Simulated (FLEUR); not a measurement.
# Ta2C (P-3m1) in FLEUR: notebook

Runs on Ta2C. Level: r2SCAN. Tasks: band structure, equation of state.

Everything below comes from runs of FLEUR MaX-R8.1 (later development tree). Logs are shortened: lines on timing, memory, paths and dates and some standing lists are left out, and cuts for length are marked.

**1. The crystal as given**

It takes space group P-3m1 (No. 164, trigonal). Conventional cell: a = 3.106 Å, b = 3.106 Å, c = 4.946 Å, α = 90.00°, β = 90.00°, γ = 120.00°. Ta (site symmetry 3m) is surrounded by 3 C at 2.18 Å. C (site symmetry -3m) has 6 Ta at 2.18 Å as nearest neighbours.

**2. Band structure, r2SCAN**

Contents of inp.xml:

```xml
<?xml version="1.0" encoding="UTF-8" standalone="no"?>
<fleurInput fleurInputVersion="0.39">
   <comment>
      Ta2C                                                                                                
   </comment>
   <calculationSetup>
      <cutoffs Kmax="4.93" Gmax="15.3" GmaxXC="15.3" numbands="0"/>
      <scfLoop itmax="80" minDistance="0.0001" maxIterBroyd="30" imix="Anderson" alpha="0.05" precondParam="0.0" spinf="2.0" sdNocoIR="T"/>
      <coreElectrons ctail="F" frcor="F" kcrel="0" coretail_lmax="0"/>
      <xcFunctional name="LibXC" relativisticCorrections="F">
         <LibXCName exchange="mgga_x_r2scan" correlation="mgga_c_r2scan"/>
         <AuxGGA exchange="117" correlation="130"/>
      </xcFunctional>
      <magnetism jspins="1"/>
      <soc l_soc="F" theta="0.0" phi="0.0" spav="F"/>
      <expertModes spex="0" secvar="F"/>
      <geometryOptimization l_f="F" forcealpha="1.0" forcemix="BFGS" epsdisp="0.00001" epsforce="0.00001"/>
      <ldaU l_linMix="F" mixParam="0.05" spinf="1.0"/>
   </calculationSetup>
   <cell>
      <bzIntegration valenceElectrons="58.0" mode="hist" fermiSmearingEnergy="0.00183747">
         <kPointListSelection listName="default-1"/>
         <!-- k-points included here -->
         <xi:include xmlns:xi="http://www.w3.org/2001/XInclude" href="kpts.xml"> </xi:include>
      </bzIntegration>
      <!-- symmetry operations included here -->
[... 33 lines left out ...]
         </electronConfig>
         <energyParameters s="2" p="2" d="3" f="4"/>
         <lo type="SCLO" l="0" n="2" eDeriv="2"/>
         <lo type="SCLO" l="1" n="2" eDeriv="2"/>
         <lo type="SCLO" l="2" n="3" eDeriv="2"/>
      </species>
   </atomSpecies>
   <atomGroups>
      <atomGroup species="Tantalum (Ta)">
         <relPos label="                   1">-1.000/3.000 1.000/3.000 -.2520100000</relPos>
         <relPos label="                   2">1.000/3.000 -1.000/3.000 .2520100000</relPos>
         <force calculate="T" relaxXYZ="TTT"/>
      </atomGroup>
      <atomGroup species="Carbon (C)">
         <relPos label="                   3">.0000000000 .0000000000 .0000000000</relPos>
         <force calculate="T" relaxXYZ="TTT"/>
      </atomGroup>
   </atomGroups>
   <output dos="F" band="F" slice="F">
      <checks vchk="F" cdinf="F"/>
      <bandDOS minEnergy="-.5*Htr" maxEnergy="0.5*Htr" sigma="0.015" storeEVData="T"/>
      <vacuumDOS vacdos="F" integ="F" star="F" nstars="0" locx1="0.0" locy1="0.0" locx2="0.0" locy2="0.0" nstm="0" tworkf="0.0"/>
      <unfoldingBand unfoldBand="F" supercellX="1" supercellY="1" supercellZ="1"/>
      <plotting iplot="0" polar="F">
         <plot TwoD="T" vec1="  1.0  0.0  0.0" vec2="  0.0  1.0  0.0" vec3="  0.0  0.0  1.0" zero="  0.0  0.0  0.0" file="plot"/>
      </plotting>
      <chargeDensitySlicing numkpt="0" minEigenval="0.0" maxEigenval="0.0" nnne="0" pallst="F"/>
      <specialOutput eonly="F"/>
      <moessbauerParams electricFieldGradient="T" isomerShift="T" coreHyperfine="T" valenceHyperfine="T"/>
      <magneticCircularDichroism mcd="F" energyLo="-10.0" energyUp="0.0"/>
   </output>
  <!-- We include the file relax.xml here to enable relaxations (see documentation) -->
  <xi:include xmlns:xi="http://www.w3.org/2001/XInclude" href="relax.xml"> <xi:fallback/> </xi:include>
</fleurInput>
```

Contents of crystal.txt:

```
Ta2C
&input cartesian=F /
3.1059000000  0.0000000000  0.0000000000
-1.5529500000  2.6897883016  0.0000000000
0.0000000000  0.0000000000  4.9464000000
1.8897261246
1.0 1.0 1.0

3
73 0.6666666667  0.3333333333  0.7479900000
73 0.3333333333  0.6666666667  0.2520100000
6 0.0000000000  0.0000000000  0.0000000000

&kpt div1=10 div2=10 div3=6 gamma=T /
```

Contents of inp.xml (bands):

```
<?xml version="1.0" encoding="UTF-8" standalone="no"?>
<fleurInput fleurInputVersion="0.39">
   <comment>
      Ta2C                                                                                                
   </comment>
   <calculationSetup>
      <cutoffs Kmax="4.93" Gmax="15.3" GmaxXC="15.3" numbands="0"/>
      <scfLoop itmax="80" minDistance="0.0001" maxIterBroyd="30" imix="Anderson" alpha="0.05" precondParam="0.0" spinf="2.0" sdNocoIR="T"/>
      <coreElectrons ctail="F" frcor="F" kcrel="0" coretail_lmax="0"/>
      <xcFunctional name="LibXC" relativisticCorrections="F">
         <LibXCName exchange="mgga_x_r2scan" correlation="mgga_c_r2scan"/>
         <AuxGGA exchange="117" correlation="130"/>
      </xcFunctional>
      <magnetism jspins="1"/>
      <soc l_soc="F" theta="0.0" phi="0.0" spav="F"/>
      <expertModes spex="0" secvar="F"/>
      <geometryOptimization l_f="F" forcealpha="1.0" forcemix="BFGS" epsdisp="0.00001" epsforce="0.00001"/>
      <ldaU l_linMix="F" mixParam="0.05" spinf="1.0"/>
   </calculationSetup>
   <cell>
      <bzIntegration valenceElectrons="58.0" mode="hist" fermiSmearingEnergy="0.00183747">
         <kPointListSelection listName="path-1"/>
         <!-- k-points included here -->
         <xi:include xmlns:xi="http://www.w3.org/2001/XInclude" href="kpts.xml"> </xi:include>
      </bzIntegration>
      <!-- symmetry operations included here -->
[... 33 lines left out ...]
         </electronConfig>
         <energyParameters s="2" p="2" d="3" f="4"/>
         <lo type="SCLO" l="0" n="2" eDeriv="2"/>
         <lo type="SCLO" l="1" n="2" eDeriv="2"/>
         <lo type="SCLO" l="2" n="3" eDeriv="2"/>
      </species>
   </atomSpecies>
   <atomGroups>
      <atomGroup species="Tantalum (Ta)">
         <relPos label="                   1">-1.000/3.000 1.000/3.000 -.2520100000</relPos>
         <relPos label="                   2">1.000/3.000 -1.000/3.000 .2520100000</relPos>
         <force calculate="T" relaxXYZ="TTT"/>
      </atomGroup>
      <atomGroup species="Carbon (C)">
         <relPos label="                   3">.0000000000 .0000000000 .0000000000</relPos>
         <force calculate="T" relaxXYZ="TTT"/>
      </atomGroup>
   </atomGroups>
   <output dos="F" band="T" slice="F">
      <checks vchk="F" cdinf="F"/>
      <bandDOS minEnergy="-.5*Htr" maxEnergy="0.5*Htr" sigma="0.015" storeEVData="T"/>
      <vacuumDOS vacdos="F" integ="F" star="F" nstars="0" locx1="0.0" locy1="0.0" locx2="0.0" locy2="0.0" nstm="0" tworkf="0.0"/>
      <unfoldingBand unfoldBand="F" supercellX="1" supercellY="1" supercellZ="1"/>
      <plotting iplot="0" polar="F">
         <plot TwoD="T" vec1="  1.0  0.0  0.0" vec2="  0.0  1.0  0.0" vec3="  0.0  0.0  1.0" zero="  0.0  0.0  0.0" file="plot"/>
      </plotting>
      <chargeDensitySlicing numkpt="0" minEigenval="0.0" maxEigenval="0.0" nnne="0" pallst="F"/>
      <specialOutput eonly="F"/>
      <moessbauerParams electricFieldGradient="T" isomerShift="T" coreHyperfine="T" valenceHyperfine="T"/>
      <magneticCircularDichroism mcd="F" energyLo="-10.0" energyUp="0.0"/>
   </output>
  <!-- We include the file relax.xml here to enable relaxations (see documentation) -->
  <xi:include xmlns:xi="http://www.w3.org/2001/XInclude" href="relax.xml"> <xi:fallback/> </xi:include>
</fleurInput>
```

Potentials or basis: all-electron, FLAPW.

Command:

```sh
$ inpgen -f crystal.txt -profile fastHighL
$ # inp.xml edited to the form shown
$ fleur_MPI
$ fleur_MPI   # second run, on inp.xml (bands)
```

The log of the run:

```text
Welcome to FLEUR        (www.flapw.de)
      MaX-Release 8.1          (www.max-centre.eu)
 func_ids         498         497         498         497
 MetaGGA potential functional detected - V_tau will be computed
 Auxiliary Potential for radial basis: exchange=         117  correlation=         130
The functional 'Re-regularized SCAN exchange by Furness et al' is an exchange functional, it belongs to the 'MGGA' family and is defined in the reference(s):
[1] J. W. Furness, A. D. Kaplan, J. Ning, J. P. Perdew, and J. Sun.,  J. Phys. Chem. Lett. 11, 8208-8215 (2020)
[2] J. W. Furness, A. D. Kaplan, J. Ning, J. P. Perdew, and J. Sun.,  J. Phys. Chem. Lett. 11, 9248-9248 (2020)
The functional 'Re-regularized SCAN correlation by Furness et al' is a correlation functional, it belongs to the 'MGGA' family and is defined in the reference(s):
[1] J. W. Furness, A. D. Kaplan, J. Ning, J. P. Perdew, and J. Sun.,  J. Phys. Chem. Lett. 11, 8208-8215 (2020)
[2] J. W. Furness, A. D. Kaplan, J. Ning, J. P. Perdew, and J. Sun.,  J. Phys. Chem. Lett. 11, 9248-9248 (2020)
 Using same functional for VXC and EXC

 ========== k-point set info ==========
 Selected k-point list: default-1
 k-point list type: mesh
 10 x 10 x 6
 Number of k points: 72

 ------------Calculation Setup---------------------------
 Number of MPI-tasks      :            1
 Number of PE/node        :            1
 Number of OMP-threads    :            1
 Most efficient MPI parallelization for:
           1           2           3           4           6           8           9          12          18          24          36          72
 Additional eigenvalue parallelization possible
 Number of basis functions:          664
 Approximate size of matrices (H+S) per k-point:         0.007 GB
 --------------------------------------------------------
The functional 'Hammer, Hansen, and Norskov' is an exchange functional, it belongs to the 'GGA' family and is defined in the reference(s):
[1] B. Hammer, L. B. Hansen, and J. K. Nørskov.,  Phys. Rev. B 59, 7413 (1999)
The functional 'Perdew, Burke & Ernzerhof' is a correlation functional, it belongs to the 'GGA' family and is defined in the reference(s):
[1] J. P. Perdew, K. Burke, and M. Ernzerhof.,  Phys. Rev. Lett. 77, 3865 (1996)
[2] J. P. Perdew, K. Burke, and M. Ernzerhof.,  Phys. Rev. Lett. 78, 1396 (1997)
 Using same functional for VXC and EXC
 Using auxiliary GGA potential for the first iteration of MetaGGA calculation.
Nuclear radius smaller than smallest radial mesh point for atom type 2 -- skipping its core isomer shift
Nuclear radius smaller than smallest radial mesh point for atom type 2 -- skipping its isomer shift
 Reset of history
 Reset of history
 Iteration:     1   Distance:      54.42018240 me/bohr^3
The functional 'Hammer, Hansen, and Norskov' is an exchange functional, it belongs to the 'GGA' family and is defined in the reference(s):
[1] B. Hammer, L. B. Hansen, and J. K. Nørskov.,  Phys. Rev. B 59, 7413 (1999)
The functional 'Perdew, Burke & Ernzerhof' is a correlation functional, it belongs to the 'GGA' family and is defined in the reference(s):
[1] J. P. Perdew, K. Burke, and M. Ernzerhof.,  Phys. Rev. Lett. 77, 3865 (1996)
[2] J. P. Perdew, K. Burke, and M. Ernzerhof.,  Phys. Rev. Lett. 78, 1396 (1997)
 Using same functional for VXC and EXC
Nuclear radius smaller than smallest radial mesh point for atom type 2 -- skipping its core isomer shift
Nuclear radius smaller than smallest radial mesh point for atom type 2 -- skipping its isomer shift
 Iteration:     2   Distance:      50.30445613 me/bohr^3
The functional 'Hammer, Hansen, and Norskov' is an exchange functional, it belongs to the 'GGA' family and is defined in the reference(s):
[1] B. Hammer, L. B. Hansen, and J. K. Nørskov.,  Phys. Rev. B 59, 7413 (1999)
The functional 'Perdew, Burke & Ernzerhof' is a correlation functional, it belongs to the 'GGA' family and is defined in the reference(s):
[1] J. P. Perdew, K. Burke, and M. Ernzerhof.,  Phys. Rev. Lett. 77, 3865 (1996)
[... 7 lines left out ...]
The functional 'Perdew, Burke & Ernzerhof' is a correlation functional, it belongs to the 'GGA' family and is defined in the reference(s):
[1] J. P. Perdew, K. Burke, and M. Ernzerhof.,  Phys. Rev. Lett. 77, 3865 (1996)
[2] J. P. Perdew, K. Burke, and M. Ernzerhof.,  Phys. Rev. Lett. 78, 1396 (1997)
 Using same functional for VXC and EXC
Nuclear radius smaller than smallest radial mesh point for atom type 2 -- skipping its core isomer shift
Nuclear radius smaller than smallest radial mesh point for atom type 2 -- skipping its isomer shift
 Iteration:     4   Distance:      24.90780802 me/bohr^3
The functional 'Hammer, Hansen, and Norskov' is an exchange functional, it belongs to the 'GGA' family and is defined in the reference(s):
[1] B. Hammer, L. B. Hansen, and J. K. Nørskov.,  Phys. Rev. B 59, 7413 (1999)
The functional 'Perdew, Burke & Ernzerhof' is a correlation functional, it belongs to the 'GGA' family and is defined in the reference(s):
[1] J. P. Perdew, K. Burke, and M. Ernzerhof.,  Phys. Rev. Lett. 77, 3865 (1996)
[2] J. P. Perdew, K. Burke, and M. Ernzerhof.,  Phys. Rev. Lett. 78, 1396 (1997)
 Using same functional for VXC and EXC
Nuclear radius smaller than smallest radial mesh point for atom type 2 -- skipping its core isomer shift
Nuclear radius smaller than smallest radial mesh point for atom type 2 -- skipping its isomer shift
 Iteration:     5   Distance:       8.05176870 me/bohr^3
The functional 'Hammer, Hansen, and Norskov' is an exchange functional, it belongs to the 'GGA' family and is defined in the reference(s):
[1] B. Hammer, L. B. Hansen, and J. K. Nørskov.,  Phys. Rev. B 59, 7413 (1999)
The functional 'Perdew, Burke & Ernzerhof' is a correlation functional, it belongs to the 'GGA' family and is defined in the reference(s):
[1] J. P. Perdew, K. Burke, and M. Ernzerhof.,  Phys. Rev. Lett. 77, 3865 (1996)
[2] J. P. Perdew, K. Burke, and M. Ernzerhof.,  Phys. Rev. Lett. 78, 1396 (1997)
[... 72 lines left out ...]
 Using same functional for VXC and EXC
Nuclear radius smaller than smallest radial mesh point for atom type 2 -- skipping its core isomer shift
Nuclear radius smaller than smallest radial mesh point for atom type 2 -- skipping its isomer shift
 Iteration:    14   Distance:       0.00159061 me/bohr^3
The functional 'Hammer, Hansen, and Norskov' is an exchange functional, it belongs to the 'GGA' family and is defined in the reference(s):
[1] B. Hammer, L. B. Hansen, and J. K. Nørskov.,  Phys. Rev. B 59, 7413 (1999)
The functional 'Perdew, Burke & Ernzerhof' is a correlation functional, it belongs to the 'GGA' family and is defined in the reference(s):
[1] J. P. Perdew, K. Burke, and M. Ernzerhof.,  Phys. Rev. Lett. 77, 3865 (1996)
[2] J. P. Perdew, K. Burke, and M. Ernzerhof.,  Phys. Rev. Lett. 78, 1396 (1997)
 Using same functional for VXC and EXC
Nuclear radius smaller than smallest radial mesh point for atom type 2 -- skipping its core isomer shift
Nuclear radius smaller than smallest radial mesh point for atom type 2 -- skipping its isomer shift
 Iteration:    15   Distance:       0.00021649 me/bohr^3
The functional 'Hammer, Hansen, and Norskov' is an exchange functional, it belongs to the 'GGA' family and is defined in the reference(s):
[1] B. Hammer, L. B. Hansen, and J. K. Nørskov.,  Phys. Rev. B 59, 7413 (1999)
The functional 'Perdew, Burke & Ernzerhof' is a correlation functional, it belongs to the 'GGA' family and is defined in the reference(s):
[1] J. P. Perdew, K. Burke, and M. Ernzerhof.,  Phys. Rev. Lett. 77, 3865 (1996)
[2] J. P. Perdew, K. Burke, and M. Ernzerhof.,  Phys. Rev. Lett. 78, 1396 (1997)
 Using same functional for VXC and EXC
Nuclear radius smaller than smallest radial mesh point for atom type 2 -- skipping its core isomer shift
Nuclear radius smaller than smallest radial mesh point for atom type 2 -- skipping its isomer shift
 Iteration:    16   Distance:       0.00018063 me/bohr^3
The functional 'Hammer, Hansen, and Norskov' is an exchange functional, it belongs to the 'GGA' family and is defined in the reference(s):
[1] B. Hammer, L. B. Hansen, and J. K. Nørskov.,  Phys. Rev. B 59, 7413 (1999)
The functional 'Perdew, Burke & Ernzerhof' is a correlation functional, it belongs to the 'GGA' family and is defined in the reference(s):
[1] J. P. Perdew, K. Burke, and M. Ernzerhof.,  Phys. Rev. Lett. 77, 3865 (1996)
[2] J. P. Perdew, K. Burke, and M. Ernzerhof.,  Phys. Rev. Lett. 78, 1396 (1997)
 Using same functional for VXC and EXC
Nuclear radius smaller than smallest radial mesh point for atom type 2 -- skipping its core isomer shift
Nuclear radius smaller than smallest radial mesh point for atom type 2 -- skipping its isomer shift
 Iteration:    17   Distance:       0.00001583 me/bohr^3

 ********************************************************************
 Run finished successfully
 Stop message:
   all done
 ********************************************************************
```

Wall time 6.2 min (1 thread of Arm Neoverse N1, shared host); peak memory 0.11 GiB.

Results:

* Free energy: -851387.4507 eV
* Band gap along the path: none (metal or under the smearing width)
* Valence electrons inside the program's atomic spheres: Ta 24.38; C 2.36 (radii Ta 2.36, C 1.46 bohr)

Levels at the corners of the path, in eV from the Fermi level:
```
point  band 26  band 27  band 28  band 29  band 30  band 31  band 32  band 33
    Γ    -3.92    -3.52    -0.03     0.50     0.50     1.15     1.15     2.47
    M    -4.33    -3.91    -2.13    -0.50     3.38     3.55     4.65     5.22
    K    -4.21    -2.75    -2.06    -2.06     2.67     2.67     3.81     4.25
    Γ    -3.92    -3.52    -0.03     0.50     0.50     1.15     1.15     2.47
    A    -4.17    -1.95    -1.88    -0.26    -0.26     2.95     2.95     3.62
    L    -3.90    -2.69    -1.52    -1.24     1.51     1.53     4.45     4.95
    H    -4.51    -1.74    -1.42    -1.42     1.35     2.41     2.41     5.27
    A    -4.17    -1.95    -1.88    -0.26    -0.26     2.95     2.95     3.62
    L    -3.90    -2.69    -1.52    -1.24     1.51     1.53     4.45     4.95
    M    -4.33    -3.91    -2.13    -0.50     3.38     3.55     4.65     5.22
    K    -4.21    -2.75    -2.06    -2.06     2.67     2.67     3.81     4.25
    H    -4.51    -1.74    -1.42    -1.42     1.35     2.41     2.41     5.27
```

Core levels (eV from the Fermi level):
```
atom                                                                                                                                                                                                          levels
1 Ta  1s1/2 -67277.2, 2s1/2 -11547.0, 2p1/2 -11033.0, 2p3/2 -9762.8, 3s1/2 -2641.2, 3p1/2 -2413.2, 3p3/2 -2139.7, 4s1/2 -534.4, 3d3/2 -1755.8, 3d5/2 -1696.3, 4p1/2 -440.5, 4p3/2 -377.6, 4d3/2 -223.5, 4d5/2 -211.9
2 Ta  1s1/2 -67277.2, 2s1/2 -11547.0, 2p1/2 -11033.0, 2p3/2 -9762.8, 3s1/2 -2641.2, 3p1/2 -2413.2, 3p3/2 -2139.7, 4s1/2 -534.4, 3d3/2 -1755.8, 3d5/2 -1696.3, 4p1/2 -440.5, 4p3/2 -377.6, 4d3/2 -223.5, 4d5/2 -211.9
 3 C                                                                                                                                                                                                    1s1/2 -265.9
```

Caveat: the meta-GGA is that of a development version, with a GGA for the radial functions and cores and without core tails; spin-orbit coupling is left out, which moves the levels of the heavy elements.

**3. Equation of state, r2SCAN, 12.95 Å³/atom (volume scaled by 0.94)**

Changes to inp.xml since step 2:

```diff
@@ -6,3 +6,3 @@
    <calculationSetup>
-      <cutoffs Kmax="4.93" Gmax="15.3" GmaxXC="15.3" numbands="0"/>
+      <cutoffs Kmax="5.07" Gmax="15.7" GmaxXC="15.7" numbands="0"/>
       <scfLoop itmax="80" minDistance="0.0001" maxIterBroyd="30" imix="Anderson" alpha="0.05" precondParam="0.0" spinf="2.0" sdNocoIR="T"/>
@@ -27,3 +27,3 @@
       <xi:include xmlns:xi="http://www.w3.org/2001/XInclude" href="sym.xml"> </xi:include>
-      <bulkLattice scale="1.0">
+      <bulkLattice scale="0.9795861087">
          <bravaisMatrix>
@@ -37,3 +37,3 @@
       <species name="Tantalum (Ta)" element="Ta" atomicNumber="73">
-         <mtSphere radius="2.36" gridPoints="781" logIncrement="0.017"/>
+         <mtSphere radius="2.29" gridPoints="781" logIncrement="0.017"/>
          <atomicCutoffs lmax="9" lnonsphr="9"/>
@@ -52,3 +52,3 @@
       <species name="Carbon (C)" element="C" atomicNumber="6">
-         <mtSphere radius="1.46" gridPoints="483" logIncrement="0.021"/>
+         <mtSphere radius="1.42" gridPoints="483" logIncrement="0.021"/>
          <atomicCutoffs lmax="8" lnonsphr="8"/>
```

Potentials or basis: all-electron, FLAPW.

Command:

```sh
$ inpgen -f crystal.txt -profile fastHighL
$ # inp.xml edited to the form shown
$ fleur_MPI
```

Wall time 6.2 min (1 thread of Arm Neoverse N1, shared host); peak memory 0.11 GiB.

The run converged. Its results:

```yaml
Free_energy: -851387.2866 eV
Band_gap_on_the_k_mesh: none (metal or under the smearing width)
Valence_electrons_inside_the_program's_atomic_spheres: Ta 24.25; C 2.29 (radii Ta 2.29, C 1.42 bohr)
```

Caveat: the meta-GGA is that of a development version, with a GGA for the radial functions and cores and without core tails.

**4. Equation of state, r2SCAN, 13.22 Å³/atom (volume scaled by 0.96)**

Changes to inp.xml since step 3:

```diff
@@ -27,3 +27,3 @@
       <xi:include xmlns:xi="http://www.w3.org/2001/XInclude" href="sym.xml"> </xi:include>
-      <bulkLattice scale="0.9795861087">
+      <bulkLattice scale="0.9864848297">
          <bravaisMatrix>
```

Command:

```sh
$ inpgen -f crystal.txt -profile fastHighL
$ # inp.xml edited to the form shown
$ fleur_MPI
```

Run time: 6.4 min. Hardware: 1 thread of Arm Neoverse N1, shared host; peak memory 0.11 GiB.

The run converged. Its results:

* Free energy: -851387.3771 eV
* Band gap on the k mesh: none (metal or under the smearing width)
* Valence electrons inside the program's atomic spheres: Ta 24.21; C 2.27 (radii Ta 2.29, C 1.42 bohr)

Caveat: the meta-GGA is that of a development version, with a GGA for the radial functions and cores and without core tails.

(Part 1 of 2 ends here.)
